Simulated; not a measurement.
# MoS2: a point defect seen from the nuclei (Ga on a Mo site), part 2 of 3

Wanted: the field gradients around Ga on a Mo site in MoS2, cell charge -1, before and after the neighbours move. The cell is a supercell built from an entry of the Crystallography Open Database (COD). Planned: a single point, then a relaxation, then r2SCAN.

DFT, PBE, plane-wave PAW, default files, scalar-relativistic, as far as a step names no other.

## 3. Ions relaxed

Edit input.yaml of step 2 so:

```diff
@@ -75 +75,4 @@
     contact_densities: true
+relax:
+  f_tol: 0.03
+  max_steps: 40
```

The run is started by

```
$ dft run input.yaml --threads 4 --pin off --max-ram 8192MiB --backend cpu --events-out ev --progress --plain --runs-dir out
```

Output:

```text
Warning: output.stress: scf.convergence.dr2_threshold = 1e-7 eV (the SCF's general default) is looser than the 5.4e-9 eV advised for a printed stress (1e-10 eV for each atom of the cell: 54). What an SCF threshold leaves in a stress goes as its square root, and in the free energy as the threshold itself, and one threshold admits the most on a small cell: of the crystals measured, under no hybrid functional and no lock of the moments, on runs that ended without the residual-converged pass, on stresses that held no estimate of that error, the worst erred by over 100 MPa in a component at 1e-7 eV an atom and by under 5 at 1e-10. Every solve of this run answers to scf.convergence.dr2_threshold, and the tensor of one is reported: a single SCF on the reported geometry and on this run's grids (its basis.xc_grid and basis.ecutrho_ratio typed), with scf.convergence.dr2_threshold at 5.4e-9 eV or tighter, prints it and tightens no other solve. Else set scf.convergence.dr2_threshold to 5.4e-9 eV or tighter. The threshold is an SCF's pass mark: one that does not reach it within its budget of iterations ends unconverged, or closes short of it on a stop that the run arms, and scf.convergence.dr2_threshold's page says what that costs each kind of run
Warning: RAYON_NUM_THREADS=4 ignored (pool sized by the plan → 4); use --threads N
Mo: output.efg is read without spin–orbit coupling, which moves field gradients at and beside such atoms by some per cent and up to a factor of two; PAW files take it under magnetization.noncollinear and magnetization.spin_orbit
Engine: dft, x86_64-unknown-linux-gnu
Pseudopotentials: kind: paw
Pseudopotential: Ga, paw, valence charge 13, recommended cutoff 420 eV (normal), Ga.paw
Pseudopotential: Mo, paw, valence charge 14, recommended cutoff 420 eV (normal), Mo.paw
Pseudopotential: S, paw, valence charge 6, recommended cutoff 420 eV (normal), S.paw
Functional definition: PBE
  parameter kappa = 0.804
  parameter beta = 0.06672455060314922
  exchange = pbe_x(kappa = kappa, mu = beta*pi^2/3)
  correlation = pbe_c(beta = beta)
Crystal: 54 atoms, lattice volume = 964.649 Å³
Basis set: ecut = 420 eV, 18809 PW (Γ), exchange–correlation on 128×128×180 points (8 copies of the dense FFT grid, shifted against one another)
Bands: 288, of which v1, the nominal top of the filled ones, is band 234 counted from 1 (233 counted from 0)
Symmetry: 12 space group operations
Space group: P-6m2 (ITA 187), of the structure as read, at distance tolerance 9.9e-5 Å
k-points: 6 of 18 (time reversal used)
Non-local potential: Ga, projectors of the file, l = 0: 2, l = 1: 2, l = 2: 3, l = 3: 1
Non-local potential: Mo, projectors of the file, l = 0: 3, l = 1: 2, l = 2: 2, l = 3: 1
Non-local potential: S, projectors of the file, l = 0: 2, l = 1: 2, l = 2: 2
PAW form: soft (Blöchl's): semilocal exchange-correlation on the pseudo side does not see the compensation charge
PAW one-centre angular grid: Ga, 590 points (default); XC on 64 Gauss nodes
PAW one-centre angular grid: Mo, 590 points (default); XC on 64 Gauss nodes
PAW one-centre angular grid: S, 110 points (default); XC on 64 Gauss nodes
Initial density: superposition of atomic densities (neutral atoms scaled as one to the charged cell's electrons: chi_scale 0, normalization atom), corrected by the library's trained network
Initial wavefunctions: pseudopotential atomic-orbital guess
Functional: x = pbe(κ = 0.804, μ = 0.2195149727645171), c = pbe(β = 0.06672455060314922)
SCF iter   1: F=—  HF=-120541.491918 eV  |F-HF|=—  |Δ(HF+E_count)|=         —  Δρ=1.09e-2  dr2=3.39e0  ethr=1.77e-3  ⟨swp⟩=6.0  Hψ=6538  notcnv=0  defer=1
preconditioner: auto → LDOS  [metal: Δε(μ)=0.018 eV  Ē_g=8.084 eV  σ=0.010 eV  W_gap=0.36  n_scr=224 (ndim 8)  ℏωp=21.8 eV  f_vac=0.016  D(μ)=11.74/eV (n_scr^D=52)  β→1.0]
SCF iter   2: F=—  HF=-120546.288451 eV  |F-HF|=—  |Δ(HF+E_count)|=    4.80e0  Δρ=3.62e-2  dr2=4.55e1  ethr=7.24e-4  ⟨swp⟩=3.7  Hψ=3682  notcnv=0  defer=270  recentre
SCF iter   3: F=—  HF=-120541.194468 eV  |F-HF|=—  |Δ(HF+E_count)|=    5.09e0  Δρ=5.96e-3  dr2=9.00e-1  ethr=7.24e-4  ⟨swp⟩=3.3  Hψ=3894  notcnv=0  defer=214
SCF iter   4: F=—  HF=-120541.101065 eV  |F-HF|=—  |Δ(HF+E_count)|=   9.34e-2  Δρ=2.19e-3  dr2=7.81e-2  ethr=1.92e-4  ⟨swp⟩=2.2  Hψ=2898  notcnv=0  defer=253
SCF iter   5: F=—  HF=-120541.099913 eV  |F-HF|=—  |Δ(HF+E_count)|=   1.15e-3  Δρ=9.05e-4  dr2=1.66e-2  ethr=1.67e-5  ⟨swp⟩=3.3  Hψ=2223  notcnv=0  defer=269
SCF iter   6: F=—  HF=-120541.104102 eV  |F-HF|=—  |Δ(HF+E_count)|=   4.19e-3  Δρ=9.38e-4  dr2=3.07e-2  ethr=3.54e-6  ⟨swp⟩=3.0  Hψ=2495  notcnv=0  defer=269
SCF iter   7: F=—  HF=-120541.101436 eV  |F-HF|=—  |Δ(HF+E_count)|=   2.67e-3  Δρ=2.83e-4  dr2=1.99e-3  ethr=3.54e-6  ⟨swp⟩=2.5  Hψ=2306  notcnv=0  defer=268
SCF iter   8: F=—  HF=-120541.101363 eV  |F-HF|=—  |Δ(HF+E_count)|=   7.32e-5  Δρ=2.46e-4  dr2=1.59e-3  ethr=4.25e-7  ⟨swp⟩=2.0  Hψ=2218  notcnv=0  defer=268
SCF iter   9: F=—  HF=-120541.101250 eV  |F-HF|=—  |Δ(HF+E_count)|=   1.13e-4  Δρ=1.49e-4  dr2=6.12e-4  ethr=3.40e-7  ⟨swp⟩=2.0  Hψ=2186  notcnv=0  defer=269
SCF iter  10: F=—  HF=-120541.101200 eV  |F-HF|=—  |Δ(HF+E_count)|=   5.08e-5  Δρ=9.05e-5  dr2=1.49e-4  ethr=1.31e-7  ⟨swp⟩=2.0  Hψ=2162  notcnv=0  defer=269
SCF iter  11: F=-120541.101175 eV  HF=-120541.101185 eV  |F-HF|=9.92e-6  |Δ(HF+E_count)|=   1.47e-5  Δρ=4.55e-5  dr2=2.17e-5  ethr=4.81e-9  ⟨swp⟩=3.0  Hψ=5322  notcnv=0
SCF 1 converged in 11 iterations: F = -120541.101175 eV  dr2 = 2.17e-5
relax step   1: F+E_penalty+E_count = -120541.10117503 eV  Δ(F+E_penalty+E_count) = +0.000e0 eV  max|allowed force component| = 9.320e-1 eV/Å  Δτ_max = 0.0000 Å  (11 SCF iters, dr2 threshold 2.25e-5 eV, accepted)
[... 15 lines left out ...]
relax step   2: F+E_penalty+E_count = -120541.05855866 eV  Δ(F+E_penalty+E_count) = +4.262e-2 eV  max|allowed force component| = 8.482e-1 eV/Å  Δτ_max = 0.1340 Å  (10 SCF iters, dr2 threshold 5.43e-5 eV, rejected (line search))
[... 17 lines left out ...]
relax step   3: F+E_penalty+E_count = -120541.37523176 eV  Δ(F+E_penalty+E_count) = -2.741e-1 eV  max|allowed force component| = 1.540e-1 eV/Å  Δτ_max = 0.0670 Å  (15 SCF iters, accepted)
[... 11 lines left out ...]
relax step   4: F+E_penalty+E_count = -120541.38339380 eV  Δ(F+E_penalty+E_count) = -8.162e-3 eV  max|allowed force component| = 2.434e-2 eV/Å  Δτ_max = 0.0136 Å  (9 SCF iters, dr2 threshold 1.48e-6 eV, accepted)
[... 8 lines left out ...]
relax step   5: F+E_penalty+E_count = -120541.38339466 eV  Δ(F+E_penalty+E_count) = -8.568e-7 eV  max|allowed force component| = 2.447e-2 eV/Å  Δτ_max = 0.0000 Å  (5 SCF iters, accepted)
NSCF: frozen V_eff on 6 k-points
the band table was solved once a step of the walk had ended and its energy, with any forces and stress, was formed, with the checks that follow a solve (6597 applications of the Hamiltonian). They found nothing against the state; the energy, forces and stress were not computed again (output.eigenvalues in the input reference)
SCF converged after 5 iterations
Free energy (F): -120541.383395 eV
Harris-Foulkes:  -120541.383395 eV  (|F-HF|=7.39e-8)
Internal energy: -120541.377583 eV  (E = F + TS)
E sigma→0 (E₀):  -120541.380489 eV
Entropy (-TS):   -0.005812 eV (-0.108 meV/atom)
Fermi energy:    10.863913 eV
--- Per-component energies (eV) ---
[... 15 lines left out ...]
--- Forces (eV/Å), atoms counted from 1 ---
  atom   1  Ga     0.00000000     0.00000000     0.00000000
  atom   2  Mo     0.02446688     0.00198668     0.00000000
  atom   3  Mo     0.01395396     0.02019560     0.00000000
  atom   4  Mo    -0.01051293    -0.02218228     0.00000000
  atom   5  Mo    -0.02446688     0.00198668     0.00000000
  atom   6  Mo     0.00000000    -0.00000000     0.00000000
[... 48 lines left out ...]
  max |Σ_I F_I| component: 1.75e-16 eV/Å
--- Stress (GPa, compression-positive) ---
        3.314785       0.000000       0.000000
        0.000000       3.314785       0.000000
        0.000000       0.000000       2.526909
  P = ⅓ Tr σ = 3.0522 GPa (30.522 kbar)
--- PAW observables at the nuclei: V_zz in 10²¹ V/m², potentials from the cell's mean, atoms counted from 1 ---
  atom   1  Ga V_zz =    -3.513160   η = 0.0000   by run symmetry: allowed   C_q = -9.0894 MHz
            electrostatic potential = -4133.641886 V   contact ρ = 187404.493719 e/Å³
  atom   2  Mo V_zz =    -9.784626   η = 0.4559   by run symmetry: allowed   C_q = +5.2050 MHz
            electrostatic potential = -6351.236178 V   contact ρ = 595255.519451 e/Å³
  atom   3  Mo V_zz =    -9.784626   η = 0.4559   by run symmetry: allowed   C_q = +5.2050 MHz
            electrostatic potential = -6351.236178 V   contact ρ = 595255.519448 e/Å³
  atom   4  Mo V_zz =    -9.784626   η = 0.4559   by run symmetry: allowed   C_q = +5.2050 MHz
            electrostatic potential = -6351.236178 V   contact ρ = 595255.519450 e/Å³
  atom   5  Mo V_zz =    -9.784626   η = 0.4559   by run symmetry: allowed   C_q = +5.2050 MHz
            electrostatic potential = -6351.236178 V   contact ρ = 595255.519451 e/Å³
  atom   6  Mo V_zz =    -6.072633   η = 0.0000   by run symmetry: allowed   C_q = +3.2304 MHz
            electrostatic potential = -6351.152944 V   contact ρ = 595254.316297 e/Å³
  atom   7  Mo V_zz =    -9.784626   η = 0.4559   by run symmetry: allowed   C_q = +5.2050 MHz
            electrostatic potential = -6351.236178 V   contact ρ = 595255.519450 e/Å³
  atom   8  Mo V_zz =    -7.954700   η = 0.0000   by run symmetry: allowed   C_q = +4.2316 MHz
            electrostatic potential = -6351.117098 V   contact ρ = 595254.547009 e/Å³
  atom   9  Mo V_zz =    -9.784626   η = 0.4559   by run symmetry: allowed   C_q = +5.2050 MHz
            electrostatic potential = -6351.236178 V   contact ρ = 595255.519448 e/Å³
  atom  10  Mo V_zz =    -7.671165   η = 0.0029   by run symmetry: allowed   C_q = +4.0807 MHz
            electrostatic potential = -6350.788735 V   contact ρ = 595254.610784 e/Å³
  atom  11  Mo V_zz =    -7.671165   η = 0.0029   by run symmetry: allowed   C_q = +4.0807 MHz
            electrostatic potential = -6350.788735 V   contact ρ = 595254.610786 e/Å³
  atom  12  Mo V_zz =    -7.589147   η = 0.0042   by run symmetry: allowed   C_q = +4.0371 MHz
            electrostatic potential = -6350.788252 V   contact ρ = 595254.568961 e/Å³
  atom  13  Mo V_zz =    -7.589147   η = 0.0042   by run symmetry: allowed   C_q = +4.0371 MHz
            electrostatic potential = -6350.788252 V   contact ρ = 595254.568962 e/Å³
  atom  14  Mo V_zz =    -7.647749   η = 0.0169   by run symmetry: allowed   C_q = +4.0683 MHz
            electrostatic potential = -6350.793238 V   contact ρ = 595254.540304 e/Å³
  atom  15  Mo V_zz =    -7.589147   η = 0.0042   by run symmetry: allowed   C_q = +4.0371 MHz
            electrostatic potential = -6350.788252 V   contact ρ = 595254.568961 e/Å³
  atom  16  Mo V_zz =    -7.671165   η = 0.0029   by run symmetry: allowed   C_q = +4.0807 MHz
            electrostatic potential = -6350.788735 V   contact ρ = 595254.610784 e/Å³
  atom  17  Mo V_zz =    -7.647749   η = 0.0169   by run symmetry: allowed   C_q = +4.0683 MHz
            electrostatic potential = -6350.793238 V   contact ρ = 595254.540304 e/Å³
  atom  18  Mo V_zz =    -7.647749   η = 0.0169   by run symmetry: allowed   C_q = +4.0683 MHz
            electrostatic potential = -6350.793238 V   contact ρ = 595254.540302 e/Å³
  atom  19  S  V_zz =    -5.398153   η = 0.0000   by run symmetry: allowed   C_q = +9.0586 MHz
            electrostatic potential = -1636.358120 V   contact ρ = 19771.725264 e/Å³
  atom  20  S  V_zz =    -5.275521   η = 0.0025   by run symmetry: allowed   C_q = +8.8528 MHz
            electrostatic potential = -1636.343302 V   contact ρ = 19771.660859 e/Å³
  atom  21  S  V_zz =    -5.275521   η = 0.0025   by run symmetry: allowed   C_q = +8.8528 MHz
            electrostatic potential = -1636.343302 V   contact ρ = 19771.660859 e/Å³
  atom  22  S  V_zz =    -5.275521   η = 0.0025   by run symmetry: allowed   C_q = +8.8528 MHz
            electrostatic potential = -1636.343302 V   contact ρ = 19771.660859 e/Å³
  atom  23  S  V_zz =    -5.275521   η = 0.0025   by run symmetry: allowed   C_q = +8.8528 MHz
            electrostatic potential = -1636.343302 V   contact ρ = 19771.660859 e/Å³
  atom  24  S  V_zz =    -5.240036   η = 0.0000   by run symmetry: allowed   C_q = +8.7932 MHz
            electrostatic potential = -1636.337676 V   contact ρ = 19771.564726 e/Å³
  atom  25  S  V_zz =    -5.275521   η = 0.0025   by run symmetry: allowed   C_q = +8.8528 MHz
            electrostatic potential = -1636.343302 V   contact ρ = 19771.660859 e/Å³
  atom  26  S  V_zz =    -5.297999   η = 0.0000   by run symmetry: allowed   C_q = +8.8905 MHz
            electrostatic potential = -1636.341582 V   contact ρ = 19771.509385 e/Å³
  atom  27  S  V_zz =    -5.275521   η = 0.0025   by run symmetry: allowed   C_q = +8.8528 MHz
            electrostatic potential = -1636.343302 V   contact ρ = 19771.660859 e/Å³
  atom  28  S  V_zz =    -5.308154   η = 0.5221   by run symmetry: allowed   C_q = +8.9075 MHz
            electrostatic potential = -1637.215484 V   contact ρ = 19771.258692 e/Å³
  atom  29  S  V_zz =    -5.308154   η = 0.5221   by run symmetry: allowed   C_q = +8.9075 MHz
            electrostatic potential = -1637.215484 V   contact ρ = 19771.258692 e/Å³
  atom  30  S  V_zz =    -4.574485   η = 0.2524   by run symmetry: allowed   C_q = +7.6764 MHz
            electrostatic potential = -1636.685693 V   contact ρ = 19771.364660 e/Å³
  atom  31  S  V_zz =    -4.574485   η = 0.2524   by run symmetry: allowed   C_q = +7.6764 MHz
            electrostatic potential = -1636.685693 V   contact ρ = 19771.364661 e/Å³
  atom  32  S  V_zz =    -5.482740   η = 0.0058   by run symmetry: allowed   C_q = +9.2005 MHz
            electrostatic potential = -1636.653840 V   contact ρ = 19771.095817 e/Å³
  atom  33  S  V_zz =    -4.574485   η = 0.2524   by run symmetry: allowed   C_q = +7.6764 MHz
            electrostatic potential = -1636.685693 V   contact ρ = 19771.364660 e/Å³
  atom  34  S  V_zz =    -5.308154   η = 0.5221   by run symmetry: allowed   C_q = +8.9075 MHz
            electrostatic potential = -1637.215484 V   contact ρ = 19771.258692 e/Å³
  atom  35  S  V_zz =    -5.482740   η = 0.0058   by run symmetry: allowed   C_q = +9.2005 MHz
            electrostatic potential = -1636.653840 V   contact ρ = 19771.095817 e/Å³
  atom  36  S  V_zz =    -5.482740   η = 0.0058   by run symmetry: allowed   C_q = +9.2005 MHz
            electrostatic potential = -1636.653840 V   contact ρ = 19771.095817 e/Å³
  atom  37  S  V_zz =    -5.398153   η = 0.0000   by run symmetry: allowed   C_q = +9.0586 MHz
            electrostatic potential = -1636.358120 V   contact ρ = 19771.725264 e/Å³
  atom  38  S  V_zz =    -5.275521   η = 0.0025   by run symmetry: allowed   C_q = +8.8528 MHz
            electrostatic potential = -1636.343302 V   contact ρ = 19771.660859 e/Å³
  atom  39  S  V_zz =    -5.275521   η = 0.0025   by run symmetry: allowed   C_q = +8.8528 MHz
            electrostatic potential = -1636.343302 V   contact ρ = 19771.660859 e/Å³
  atom  40  S  V_zz =    -5.275521   η = 0.0025   by run symmetry: allowed   C_q = +8.8528 MHz
            electrostatic potential = -1636.343302 V   contact ρ = 19771.660859 e/Å³
  atom  41  S  V_zz =    -5.275521   η = 0.0025   by run symmetry: allowed   C_q = +8.8528 MHz
            electrostatic potential = -1636.343302 V   contact ρ = 19771.660859 e/Å³
  atom  42  S  V_zz =    -5.240036   η = 0.0000   by run symmetry: allowed   C_q = +8.7932 MHz
            electrostatic potential = -1636.337676 V   contact ρ = 19771.564726 e/Å³
  atom  43  S  V_zz =    -5.275521   η = 0.0025   by run symmetry: allowed   C_q = +8.8528 MHz
            electrostatic potential = -1636.343302 V   contact ρ = 19771.660859 e/Å³
  atom  44  S  V_zz =    -5.297999   η = 0.0000   by run symmetry: allowed   C_q = +8.8905 MHz
            electrostatic potential = -1636.341582 V   contact ρ = 19771.509385 e/Å³
  atom  45  S  V_zz =    -5.275521   η = 0.0025   by run symmetry: allowed   C_q = +8.8528 MHz
            electrostatic potential = -1636.343302 V   contact ρ = 19771.660859 e/Å³
  atom  46  S  V_zz =    -5.308154   η = 0.5221   by run symmetry: allowed   C_q = +8.9075 MHz
            electrostatic potential = -1637.215484 V   contact ρ = 19771.258692 e/Å³
  atom  47  S  V_zz =    -5.308154   η = 0.5221   by run symmetry: allowed   C_q = +8.9075 MHz
            electrostatic potential = -1637.215484 V   contact ρ = 19771.258692 e/Å³
  atom  48  S  V_zz =    -4.574485   η = 0.2524   by run symmetry: allowed   C_q = +7.6764 MHz
            electrostatic potential = -1636.685693 V   contact ρ = 19771.364660 e/Å³
  atom  49  S  V_zz =    -4.574485   η = 0.2524   by run symmetry: allowed   C_q = +7.6764 MHz
            electrostatic potential = -1636.685693 V   contact ρ = 19771.364661 e/Å³
  atom  50  S  V_zz =    -5.482740   η = 0.0058   by run symmetry: allowed   C_q = +9.2005 MHz
            electrostatic potential = -1636.653840 V   contact ρ = 19771.095817 e/Å³
  atom  51  S  V_zz =    -4.574485   η = 0.2524   by run symmetry: allowed   C_q = +7.6764 MHz
            electrostatic potential = -1636.685693 V   contact ρ = 19771.364660 e/Å³
  atom  52  S  V_zz =    -5.308154   η = 0.5221   by run symmetry: allowed   C_q = +8.9075 MHz
            electrostatic potential = -1637.215484 V   contact ρ = 19771.258692 e/Å³
  atom  53  S  V_zz =    -5.482740   η = 0.0058   by run symmetry: allowed   C_q = +9.2005 MHz
            electrostatic potential = -1636.653840 V   contact ρ = 19771.095817 e/Å³
  atom  54  S  V_zz =    -5.482740   η = 0.0058   by run symmetry: allowed   C_q = +9.2005 MHz
            electrostatic potential = -1636.653840 V   contact ρ = 19771.095817 e/Å³
--- Band table (eV; the first three rows and the last of 6) ---
[... 4 lines left out ...]
--- Relaxed structure (5 steps of the walk, 4 accepted, 0 SCFs on fresh bases) ---
  F+E_penalty+E_count = -120541.38339466 eV   max|allowed force component| = 2.447e-2 eV/Å
  atoms:
[... 54 lines left out ...]
--- Löwdin populations: 54 sites ---
  site symbol       q [e]
[... 54 lines left out ...]
  spilling = 0.007661 (of n_electrons = 468.000000)
```

Run time: 6 min. Hardware: 4 threads of Intel Xeon Platinum 8259CL at 2.50GHz (Skylake/Cascade Lake), shared host; peak memory 6.1 GiB.

The steps of the relaxation:

```csv
step,energy change (eV),largest force component (eV/Å)
1,0.0000,0.932
2 (rejected),0.0426,0.848
3,-0.2741,0.154
4,-0.2822,0.024
5,-0.2822,0.024
```

Atom 29 and its like (S) moved farthest, 0.070 Å; the mean move was 0.020 Å.

The run ends with no gap over 0.1 eV on the mesh, largest force 0.025 eV/Å, pressure 3.1 GPa.

Beside the values of step 2 (V_zz in 10²¹ V/m²; 9 of 14 rows, with the four largest changes of size):

```csv
site,atoms,"V_zz, PBE","V_zz, PBE relaxed","η, PBE","η, PBE relaxed"
Ga,1,-3.82,-3.51,0.00,0.00
S28,"28, 29, 34, …",-4.40,-5.31,0.69,0.52
Mo2,"2, 3, 4, …",-9.45,-9.78,0.24,0.46
S32,"32, 35, 36, …",-5.22,-5.48,0.17,0.01
S19,"19, 37",-5.35,-5.40,0.00,0.00
S30,"30, 31, 33, …",-4.63,-4.57,0.01,0.25
Mo6,6,-7.07,-6.07,0.00,0.00
Mo8,8,-7.90,-7.95,0.00,0.00
S20,"20, 21, 22, …",-5.26,-5.28,0.00,0.00
```

The printed gradients, by site: 11 of 14, those nearest the defect, the farthest of each element and the two largest gradients.

```csv
site,atoms,distance from the defect (Å),V_zz (10²¹ V/m²),η,C_Q (MHz)
Ga,1,0.00,-3.51,0.00,-9.09 (⁷¹Ga)
S28,"28, 29, 34, 46, …",2.45,-5.31,0.52,8.91 (³³S)
Mo2,"2, 3, 4, 5, …",3.24,-9.78,0.46,5.21 (⁹⁵Mo)
S32,"32, 35, 36, 50, …",3.97,-5.48,0.01,9.20 (³³S)
S19,"19, 37",4.60,-5.40,0.00,9.06 (³³S)
S30,"30, 31, 33, 48, …",5.10,-4.57,0.25,7.68 (³³S)
Mo8,8,5.49,-7.95,0.00,4.23 (⁹⁵Mo)
Mo6,6,5.49,-6.07,0.00,3.23 (⁹⁵Mo)
S20,"20, 21, 22, 23, …",5.58,-5.28,0.00,8.85 (³³S)
S24,"24, 42",7.16,-5.24,0.00,8.79 (³³S)
Mo12,"12, 13, 15",7.84,-7.59,0.00,4.04 (⁹⁵Mo)
```

Direction of the V_zz axis (Cartesian unit vector):

```csv
site,atom,x,y,z
Ga,1,0.00,0.00,1.00
Mo2,2,0.00,0.00,1.00
Mo6,6,0.00,0.00,1.00
Mo8,8,0.00,0.00,1.00
Mo10,10,0.00,0.00,1.00
Mo12,12,0.00,0.00,1.00
Mo14,14,0.00,0.00,1.00
S19,19,0.00,0.00,1.00
S20,20,0.01,0.00,1.00
S24,24,0.00,0.00,1.00
```

The sizes of the gradients above 0.15 moved by 1.2 % in the median, 21 % at the site that moves most (small gradients counted from 0.15; S28, -4.40 to -5.31).

(Part 2 of 3 ends here.)
